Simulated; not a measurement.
# MnBr2 (P-3m1): a series of runs

The runs below take MnBr2 through single point, equation of state, with PBEsol.

Everything below comes from runs of the program. Logs are shortened: lines on timing, memory, paths and dates and some standing lists are left out, and cuts for length are marked.

**1. The structure**

The structure is trigonal, space group P-3m1 (No. 164). The conventional cell has a = 3.820 Å, b = 3.820 Å, c = 6.190 Å, α = 90.00°, β = 90.00°, γ = 120.00°. Br (site symmetry 3m) has 3 Mn at 2.69 Å as nearest neighbours. Around Mn (site symmetry -3m) lie 6 Br at 2.69 Å.

**2. Single point, PBEsol, collinear spin, ferromagnetic start, 24.51 Å³/atom (volume scaled by 0.94)**

The input, input.yaml:

```yaml
crystal:
  lattice:
    - [3.7420189353, 0.0, 0.0]
    - [-1.8710094676, 3.2406834594, 0.0]
    - [0.0, 0.0, 6.0636380129]
  atoms:
    - { symbol: Br, position: [0.6666666667, 0.3333333333, 0.75] }
    - { symbol: Br, position: [0.3333333333, 0.6666666667, 0.25] }
    - { symbol: Mn, position: [0.0, 0.0, 0.0], spin: 4.0 }
hamiltonian:
  xc: pbesol
  pseudopotentials: { kind: paw }
magnetization:
  spin_polarized: true
kpoints:
  mp_grid: { grid: [8, 8, 5] }
scf:
  occupations: { method: fermi_dirac, width: 0.05 }
output:
  forces: true
  stress: true
  eigenvalues: true
```

Potentials or basis: built-in PAW.

Command:

```sh
dft run input.yaml --threads 2 --pin off --max-ram 5632MiB --backend cpu --events-out ev --progress --plain --runs-dir out
```

The log of the run:

```text
Warning: RAYON_NUM_THREADS=2 ignored (pool sized by the plan → 2); use --threads N
Engine: dft, x86_64-unknown-linux-gnu
Pseudopotentials: kind: paw
Pseudopotential: Br, paw, valence charge 7, recommended cutoff 420 eV (normal), Br.paw
Pseudopotential: Mn, paw, valence charge 15, recommended cutoff 420 eV (normal), Mn.paw
Functional definition: PBEsol
  exchange = pbesol_x
  correlation = pbesol_c
Crystal: 3 atoms, lattice volume = 73.532 Å³
Basis set: ecut = 420 eV, 1437 PW (Γ), exchange–correlation on 54×54×90 points (8 copies of the dense FFT grid, shifted against one another)
Bands: 21, of which v1, the nominal top of the filled ones, is band 15 counted from 1 (14 counted from 0)
Symmetry: 12 space group operations
Space group: P-3m1 (ITA 164), of the structure as read, at distance tolerance 4.2e-5 Å
Magnetic group: BNS 164.85 (UNI 1315), of the structure as read, at distance tolerance 4.2e-5 Å
k-points: 40 of 320
Non-local potential: Br, projectors of the file, l = 0: 2, l = 1: 2, l = 2: 2
Non-local potential: Mn, projectors of the file, l = 0: 3, l = 1: 2, l = 2: 3, l = 3: 1
PAW form: soft (Blöchl's): semilocal exchange-correlation on the pseudo side does not see the compensation charge
PAW frozen core: Br, regenerated for the run's functional, and the local potential with it (the file was generated under x = pbe(κ = 0.804, μ = 0.2195149727645171), c = pbe(β = 0.06672455060314922))
PAW frozen core: Mn, regenerated for the run's functional, and the local potential with it (the file was generated under x = pbe(κ = 0.804, μ = 0.2195149727645171), c = pbe(β = 0.06672455060314922))
PAW one-centre angular grid: Br, 110 points (default); XC on 64 Gauss nodes
PAW one-centre angular grid: Mn, 590 points (default); XC on 64 Gauss nodes
Initial density: superposition of atomic densities (chi_scale 0.1, normalization cell, long waves kept (reshape's long-wave potential 0.17 eV rms))
Starting moments: Σ|m| = 4 μB on 1 of 3 sites
Initial wavefunctions: pseudopotential atomic-orbital guess
Functional: x = pbesol(κ = 0.804, μ = 0.12345679012345678), c = pbesol(β = 0.046)
SCF iter   1: F=—  HF=-9345.574195 eV  |F-HF|=—  |Δ(HF+E_count)|=         —  Δρ=8.35e-2 (↑8.32e-2 ↓8.35e-2)  dr2=3.14e1  dr2_m=4.21e-2  M=3.775 μB ∫|m|=3.776 μB  β_m=0.30  ethr=3.10e-3  ⟨swp⟩=6.0  Hψ=8200  notcnv=0
Mixer restart at iter 1: flushing history
preconditioner: auto → Kerker (q_TF=auto, 2.336 Å⁻¹)  [metal: Δε(μ)=0.001 eV  Ē_g=9.223 eV  σ=0.050 eV  W_gap=0.01  n_scr=22 (ndim 8)  ℏωp=19.8 eV  f_vac=0.016  D(μ)=6.92/eV (n_scr^D=96)]
spin=Collinear: Kerker preconditioning applied to the charge; magnetization (m = ρ↑ − ρ↓) channel mixes plain (no charge-response kernel on spin).
SCF iter   2: F=—  HF=-9344.801663 eV  |F-HF|=—  |Δ(HF+E_count)|=   7.73e-1  Δρ=4.68e-2 (↑4.68e-2 ↓2.30e-2)  dr2=4.82e0  dr2_m=5.80e-1  M=4.968 μB ∫|m|=4.970 μB  β_m=0.35  ethr=3.10e-3  ⟨swp⟩=3.0  Hψ=4450  notcnv=0  defer=51
SCF iter   3: F=—  HF=-9344.243252 eV  |F-HF|=—  |Δ(HF+E_count)|=   5.58e-1  Δρ=2.43e-2 (↑2.43e-2 ↓1.68e-2)  dr2=1.87e0  dr2_m=1.99e-1  M=4.999 μB ∫|m|=5.001 μB  β_m=0.52  ethr=3.10e-3  ⟨swp⟩=2.3  Hψ=2899  notcnv=0  defer=73
SCF iter   4: F=—  HF=-9343.740886 eV  |F-HF|=—  |Δ(HF+E_count)|=   5.02e-1  Δρ=6.60e-3 (↑4.98e-3 ↓6.60e-3)  dr2=2.26e-1  dr2_m=2.11e-3  M=5.000 μB ∫|m|=5.001 μB  β_m=0.76  ethr=3.10e-3  ⟨swp⟩=2.9  Hψ=3064  notcnv=0  defer=73
SCF iter   5: F=—  HF=-9343.751082 eV  |F-HF|=—  |Δ(HF+E_count)|=         —  Δρ=2.88e-3 (↑2.13e-3 ↓2.88e-3)  dr2=2.92e-2  dr2_m=4.03e-4  M=5.000 μB ∫|m|=5.001 μB  β_m=0.76  ethr=7.79e-4  ⟨swp⟩=2.5  Hψ=2967  notcnv=0  defer=80
Mixer restart at iter 5: flushing history
SCF iter   6: F=—  HF=-9343.751142 eV  |F-HF|=—  |Δ(HF+E_count)|=   6.07e-5  Δρ=2.28e-3 (↑2.28e-3 ↓1.14e-3)  dr2=1.21e-2  dr2_m=6.00e-4  M=5.000 μB ∫|m|=5.001 μB  β_m=0.81  ethr=1.01e-4  ⟨swp⟩=2.6  Hψ=3006  notcnv=0  defer=82
SCF iter   7: F=—  HF=-9343.751538 eV  |F-HF|=—  |Δ(HF+E_count)|=   3.96e-4  Δρ=1.00e-3 (↑1.00e-3 ↓6.89e-4)  dr2=5.88e-3  dr2_m=5.46e-5  M=5.000 μB ∫|m|=5.001 μB  β_m=0.83  ethr=4.18e-5  ⟨swp⟩=2.2  Hψ=3056  notcnv=0  defer=82
SCF iter   8: F=—  HF=-9343.751879 eV  |F-HF|=—  |Δ(HF+E_count)|=   3.41e-4  Δρ=4.00e-4 (↑3.23e-4 ↓4.00e-4)  dr2=1.99e-3  dr2_m=4.17e-6  M=5.000 μB ∫|m|=5.001 μB  β_m=0.91  ethr=2.03e-5  ⟨swp⟩=2.4  Hψ=2800  notcnv=0  defer=82
SCF iter   9: F=—  HF=-9343.751883 eV  |F-HF|=—  |Δ(HF+E_count)|=   3.99e-6  Δρ=3.04e-4 (↑2.61e-4 ↓3.04e-4)  dr2=1.64e-4  dr2_m=3.66e-6  M=5.000 μB ∫|m|=5.001 μB  β_m=0.96  ethr=6.86e-6  ⟨swp⟩=2.0  Hψ=2517  notcnv=0  defer=82
SCF iter  10: F=—  HF=-9343.751950 eV  |F-HF|=—  |Δ(HF+E_count)|=   6.66e-5  Δρ=4.86e-5 (↑1.98e-5 ↓4.86e-5)  dr2=3.83e-6  dr2_m=3.23e-7  M=5.000 μB ∫|m|=5.001 μB  β_m=0.98  ethr=5.65e-7  ⟨swp⟩=2.2  Hψ=2656  notcnv=0  defer=82
SCF iter  11: F=—  HF=-9343.751954 eV  |F-HF|=—  |Δ(HF+E_count)|=   4.19e-6  Δρ=1.02e-5 (↑1.02e-5 ↓9.02e-6)  dr2=4.69e-7  dr2_m=5.74e-9  M=5.000 μB ∫|m|=5.001 μB  β_m=0.99  ethr=1.32e-8  ⟨swp⟩=2.1  Hψ=2425  notcnv=0  defer=82
SCF iter  12: F=-9343.751955 eV  HF=-9343.751955 eV  |F-HF|=2.28e-8  |Δ(HF+E_count)|=   7.66e-7  Δρ=2.15e-6 (↑1.83e-6 ↓2.15e-6)  dr2=1.67e-8  dr2_m=2.17e-10  M=5.000 μB ∫|m|=5.001 μB  ethr=3.45e-10  ⟨swp⟩=7.9  Hψ=9196  notcnv=0
SCF 1 converged in 12 iterations: F = -9343.751955 eV  dr2 = 1.67e-8
SCF converged after 12 iterations
Magnetization: 5.0000 μB (17.0000 up, 12.0000 down)
Absolute magnetization: 5.0001 μB (∫|ρ↑−ρ↓|, with the PAW one-centre terms)
Spin contamination: 0.0072 ħ² per cell (⟨S²⟩ above its minimum at these occupations)
Per-site moments (μB) at R_I (Å): [(0.12089237978938011, 1.088683562827433), (0.1208923797893801, 1.088683562827433), (4.3579250984117115, 1.088683562827433)]
Free energy (F): -9343.751955 eV
Harris-Foulkes:  -9343.751955 eV  (|F-HF|=2.28e-8)
Internal energy: -9343.751954 eV  (E = F + TS)
E sigma→0 (E₀):  -9343.751954 eV
Entropy (-TS):   -0.000001 eV (-0.000 meV/atom)
Fermi energy:    6.625781 eV
--- Per-component energies (eV) ---
  E_band       = -375.831460
  E_kinetic    = 566.634246
  E_local      = -3519.849719  (includes V_loc(G=0)·N_el)
  E_nonlocal   = 396.773461
  E_hartree    = 1431.089854
  E_xc         = -632.848832
  E_vxc        = -348.714297  (∫ρ·V_xc dr)
  E_paw        = -5684.072888  (= ΣΔE_a)
  E_vpaw       = -332.857345  (= ΣTr[D̂ρ^β])
  E_aug_tail   = -0.000010  (compensation charges beyond the density's cutoff)
  E_ewald      = -1901.832257
  E_core_change = 0.354191  (= ΣΔE_core)
  E_smearing   = -0.000001  (= −TS)
  E_closure    = 0.000000  (closes the sum)
  Σ components = -9343.751955   (vs F -9343.751955, Δ=0.00e0)
--- Forces (eV/Å), atoms counted from 1 ---
  atom   1  Br    -0.00000000    -0.00000000     0.04908243
  atom   2  Br     0.00000000     0.00000000    -0.04908243
  atom   3  Mn    -0.00000000    -0.00000000     0.00000000
  max |Σ_I F_I| component: 9.25e-18 eV/Å
--- Stress (GPa, compression-positive) ---
        1.605111      -0.000000       0.000000
       -0.000000       1.605111      -0.000000
        0.000000      -0.000000       1.298402
  P = ⅓ Tr σ = 1.5029 GPa (15.029 kbar)
--- Band table (eV; the first three rows and the last of 80) ---
  k-point 0 ↑: bands = ["-74.8535", "-43.7369", "-43.7369", "-43.7337", "-9.6795", "-8.8534", "0.3328", "2.1377", "2.1377", "3.6322", "3.6322", "3.9144", "4.4175", "4.4175", "4.5630", "5.9400", "5.9400", "8.8328", "10.4180", "13.7625", "13.7625"]
  k-point 1 ↑: bands = ["-74.8535", "-43.7369", "-43.7369", "-43.7337", "-9.6225", "-8.9301", "0.5665", "2.1491", "2.1491", "3.6311", "3.6311", "3.7369", "4.2255", "4.3654", "4.3654", "5.9959", "5.9959", "9.3616", "10.4899", "13.6806", "13.6806"]
  k-point 2 ↑: bands = ["-74.8535", "-43.7369", "-43.7369", "-43.7337", "-9.4898", "-9.0943", "1.0993", "2.1680", "2.1680", "2.9943", "3.6294", "3.6294", "4.0833", "4.2862", "4.2862", "6.0811", "6.0811", "10.2367", "10.5746", "13.5588", "13.5588"]
  k-point 39 ↓: bands = ["-70.1128", "-39.0848", "-39.0828", "-39.0681", "-8.6121", "-8.5886", "1.3119", "1.5782", "2.0943", "2.5884", "3.5088", "3.6024", "7.7894", "8.0949", "8.1219", "8.7970", "9.0246", "11.9881", "12.5297", "13.1420", "14.2103"]
```

Run time: 8.4 s. Hardware: 2 threads of AMD EPYC 7R43 (Zen 3), shared host; peak memory 0.47 GiB.

Results:

```
Free energy            : -9343.7520 eV
Pressure               : 1.5 GPa
Largest force          : 0.049 eV/Å
Band gap on the k mesh : 1.11 eV, indirect (least direct gap 1.18 eV)
Net moment             : 5.00 μB per cell
Absolute moment        : 5.00 μB per cell
Site moments           : Br +0.12; Mn +4.36 μB
```

Caveat: odd divisions of the mesh miss points on the zone boundary, where band edges often lie, so the gap on the mesh can be too wide; the cell's inner coordinates are idealised or old, which leaves forces on the atoms; this functional lacks dispersion, which binds the layers, so the pressure and a relaxed spacing across them are unreliable; the PAW data sets come from PBE, with cores solved anew for the run's functional, which leaves a small shift of forces and pressure.

**3. Single point, PBEsol, collinear spin, ferromagnetic start, 25.03 Å³/atom (volume scaled by 0.96)**

input.yaml, as its differences from that of step 2:

```diff
@@ -2,5 +2,5 @@
   lattice:
-    - [3.7420189353, 0.0, 0.0]
-    - [-1.8710094676, 3.2406834594, 0.0]
-    - [0.0, 0.0, 6.0636380129]
+    - [3.7683720496, 0.0, 0.0]
+    - [-1.8841860248, 3.2635059259, 0.0]
+    - [0.0, 0.0, 6.106341096]
   atoms:
```

Potentials or basis: built-in PAW.

Command:

```sh
dft run input.yaml --threads 2 --pin off --max-ram 5632MiB --backend cpu --events-out ev --progress --plain --runs-dir out
```

Run time: 6.8 s. Hardware: 2 threads of AMD EPYC 7R43 (Zen 3), shared host; peak memory 0.47 GiB.

Results (log left out):

* Free energy: -9343.7612 eV
* Pressure: 0.4 GPa
* Largest force: 0.175 eV/Å
* Band gap on the k mesh: 1.20 eV, indirect (least direct gap 1.27 eV)
* Net moment: 5.00 μB per cell
* Absolute moment: 5.00 μB per cell
* Site moments: Br +0.12; Mn +4.38 μB

Caveat: odd divisions of the mesh miss points on the zone boundary, where band edges often lie, so the gap on the mesh can be too wide; the cell's inner coordinates are idealised or old, which leaves forces on the atoms; this functional lacks dispersion, which binds the layers, so the pressure and a relaxed spacing across them are unreliable; the PAW data sets come from PBE, with cores solved anew for the run's functional, which leaves a small shift of forces and pressure.

**4. Single point, PBEsol, collinear spin, ferromagnetic start, 25.55 Å³/atom (volume scaled by 0.98)**

input.yaml, as its differences from that of step 3:

```diff
@@ -2,5 +2,5 @@
   lattice:
-    - [3.7683720496, 0.0, 0.0]
-    - [-1.8841860248, 3.2635059259, 0.0]
-    - [0.0, 0.0, 6.106341096]
+    - [3.7943616436, 0.0, 0.0]
+    - [-1.8971808218, 3.2860135746, 0.0]
+    - [0.0, 0.0, 6.1484551241]
   atoms:
@@ -22 +22,5 @@
   eigenvalues: true
+  write_density: true
+  write_potential: true
+  elf: true
+  volumetric_format: npy
```

Command:

```sh
dft run input.yaml --threads 2 --pin off --max-ram 5632MiB --backend cpu --events-out ev --progress --plain --runs-dir out
```

Run time: 7.6 s. Hardware: 2 threads of AMD EPYC 7R43 (Zen 3), shared host; peak memory 0.47 GiB.

It converged, with:

* Free energy: -9343.7605 eV
* Pressure: -0.5 GPa
* Largest force: 0.292 eV/Å
* Band gap on the k mesh: 1.28 eV, indirect (least direct gap 1.35 eV)
* Net moment: 5.00 μB per cell
* Absolute moment: 5.00 μB per cell
* Site moments: Br +0.11; Mn +4.40 μB

Caveat: odd divisions of the mesh miss points on the zone boundary, where band edges often lie, so the gap on the mesh can be too wide; the cell's inner coordinates are idealised or old, which leaves forces on the atoms; this functional lacks dispersion, which binds the layers, so the pressure and a relaxed spacing across them are unreliable; the PAW data sets come from PBE, with cores solved anew for the run's functional, which leaves a small shift of forces and pressure.

**5. Single point, PBEsol, collinear spin, ferromagnetic start, 26.08 Å³/atom**

input.yaml, as its differences from that of step 4:

```diff
@@ -2,5 +2,5 @@
   lattice:
-    - [3.7943616436, 0.0, 0.0]
-    - [-1.8971808218, 3.2860135746, 0.0]
-    - [0.0, 0.0, 6.1484551241]
+    - [3.82, 0.0, 0.0]
+    - [-1.91, 3.3082170425, 0.0]
+    - [0.0, 0.0, 6.19]
   atoms:
```

Command:

```sh
dft run input.yaml --threads 2 --pin off --max-ram 5632MiB --backend cpu --events-out ev --progress --plain --runs-dir out
```

It took 8.5 s on 2 threads of AMD EPYC 7R43 (Zen 3), shared host; peak memory 0.47 GiB.

Results (log left out):

| Property | Result |
| --- | --- |
| Free energy | -9343.7509 eV |
| Pressure | -1.4 GPa |
| Largest force | 0.399 eV/Å |
| Band gap on the k mesh | 1.36 eV, indirect (least direct gap 1.43 eV) |
| Net moment | 5.00 μB per cell |
| Absolute moment | 5.00 μB per cell |
| Site moments | Br +0.11; Mn +4.42 μB |

Caveat: odd divisions of the mesh miss points on the zone boundary, where band edges often lie, so the gap on the mesh can be too wide; the cell's inner coordinates are idealised or old, which leaves forces on the atoms; this functional lacks dispersion, which binds the layers, so the pressure and a relaxed spacing across them are unreliable; the PAW data sets come from PBE, with cores solved anew for the run's functional, which leaves a small shift of forces and pressure.

**6. Single point, PBEsol, collinear spin, ferromagnetic start, 26.60 Å³/atom (volume scaled by 1.02)**

input.yaml, as its differences from that of step 5:

```diff
@@ -2,5 +2,5 @@
   lattice:
-    - [3.82, 0.0, 0.0]
-    - [-1.91, 3.3082170425, 0.0]
-    - [0.0, 0.0, 6.19]
+    - [3.8452987505, 0.0, 0.0]
+    - [-1.9226493753, 3.3301264031, 0.0]
+    - [0.0, 0.0, 6.2309945722]
   atoms:
```

Potentials or basis: built-in PAW.

Command:

```sh
dft run input.yaml --threads 2 --pin off --max-ram 5632MiB --backend cpu --events-out ev --progress --plain --runs-dir out
```

It took 9.9 s on 2 threads of AMD EPYC 7R43 (Zen 3), shared host; peak memory 0.48 GiB.

It converged, with:

| Quantity | Value |
| --- | --- |
| Free energy | -9343.7332 eV |
| Pressure | -2.2 GPa |
| Largest force | 0.499 eV/Å |
| Band gap on the k mesh | 1.43 eV, indirect (least direct gap 1.50 eV) |
| Net moment | 5.00 μB per cell |
| Absolute moment | 5.00 μB per cell |
| Site moments | Br +0.11; Mn +4.43 μB |

Caveat: odd divisions of the mesh miss points on the zone boundary, where band edges often lie, so the gap on the mesh can be too wide; the cell's inner coordinates are idealised or old, which leaves forces on the atoms; this functional lacks dispersion, which binds the layers, so the pressure and a relaxed spacing across them are unreliable; the PAW data sets come from PBE, with cores solved anew for the run's functional, which leaves a small shift of forces and pressure.

**7. Single point, PBEsol, collinear spin, ferromagnetic start, 27.12 Å³/atom (volume scaled by 1.04)**

input.yaml, as its differences from that of step 6:

```diff
@@ -2,5 +2,5 @@
   lattice:
-    - [3.8452987505, 0.0, 0.0]
-    - [-1.9226493753, 3.3301264031, 0.0]
-    - [0.0, 0.0, 6.2309945722]
+    - [3.8702689226, 0.0, 0.0]
+    - [-1.9351344613, 3.3517512065, 0.0]
+    - [0.0, 0.0, 6.2714567096]
   atoms:
@@ -22,5 +22 @@
   eigenvalues: true
-  write_density: true
-  write_potential: true
-  elf: true
-  volumetric_format: npy
```

Command:

```sh
dft run input.yaml --threads 2 --pin off --max-ram 5632MiB --backend cpu --events-out ev --progress --plain --runs-dir out
```

It took 7.8 s on 2 threads of AMD EPYC 7R43 (Zen 3), shared host; peak memory 0.46 GiB.

Results (log left out):

```
Free energy            : -9343.7085 eV
Pressure               : -2.9 GPa
Largest force          : 0.591 eV/Å
Band gap on the k mesh : 1.50 eV, indirect (least direct gap 1.57 eV)
Net moment             : 5.00 μB per cell
Absolute moment        : 5.00 μB per cell
Site moments           : Br +0.10; Mn +4.45 μB
```

Caveat: odd divisions of the mesh miss points on the zone boundary, where band edges often lie, so the gap on the mesh can be too wide; the cell's inner coordinates are idealised or old, which leaves forces on the atoms; this functional lacks dispersion, which binds the layers, so the pressure and a relaxed spacing across them are unreliable; the PAW data sets come from PBE, with cores solved anew for the run's functional, which leaves a small shift of forces and pressure.

**8. Single point, PBEsol, collinear spin, ferromagnetic start, 27.64 Å³/atom (volume scaled by 1.06)**

input.yaml, as its differences from that of step 7:

```diff
@@ -2,5 +2,5 @@
   lattice:
-    - [3.8702689226, 0.0, 0.0]
-    - [-1.9351344613, 3.3517512065, 0.0]
-    - [0.0, 0.0, 6.2714567096]
+    - [3.8949209817, 0.0, 0.0]
+    - [-1.9474604908, 3.3731005159, 0.0]
+    - [0.0, 0.0, 6.3114033708]
   atoms:
```

Command:

```sh
dft run input.yaml --threads 2 --pin off --max-ram 5632MiB --backend cpu --events-out ev --progress --plain --runs-dir out
```

It took 8.8 s on 2 threads of AMD EPYC 7R43 (Zen 3), shared host; peak memory 0.47 GiB.

The run converged. Its results:

```
Free energy            : -9343.6775 eV
Pressure               : -3.5 GPa
Largest force          : 0.676 eV/Å
Band gap on the k mesh : 1.57 eV, indirect (least direct gap 1.63 eV)
Net moment             : 5.00 μB per cell
Absolute moment        : 5.00 μB per cell
Site moments           : Br +0.10; Mn +4.47 μB
```

Caveat: odd divisions of the mesh miss points on the zone boundary, where band edges often lie, so the gap on the mesh can be too wide; the cell's inner coordinates are idealised or old, which leaves forces on the atoms; this functional lacks dispersion, which binds the layers, so the pressure and a relaxed spacing across them are unreliable; the PAW data sets come from PBE, with cores solved anew for the run's functional, which leaves a small shift of forces and pressure.

**9. Equation of state, PBEsol, collinear spin, ferromagnetic start**

Potentials or basis: built-in PAW.

This step only gathers the single runs of the series.

What came out:

```yaml
Equilibrium_volume: 25.25 Å³/atom
Bulk_modulus_at_fixed_shape_and_positions: 47 GPa
Pressure_derivative_of_the_bulk_modulus: 4.5
```

Energy against volume, from the lowest point:
| volume (Å³/atom) | energy (meV/atom) |
| --- | --- |
| 24.511 | 3.09 |
| 25.032 | 0.00 |
| 25.554 | 0.24 |
| 26.075 | 3.46 |
| 26.597 | 9.33 |
| 27.118 | 17.57 |
| 27.640 | 27.92 |

Caveat: the cell was scaled at fixed shape and fractional positions, which overstates the stiffness of a crystal with free parameters, most of all of layers and chains; the cell's inner coordinates are idealised or old, which leaves forces on the atoms; this functional lacks dispersion, which binds the layers, so the pressure and a relaxed spacing across them are unreliable.
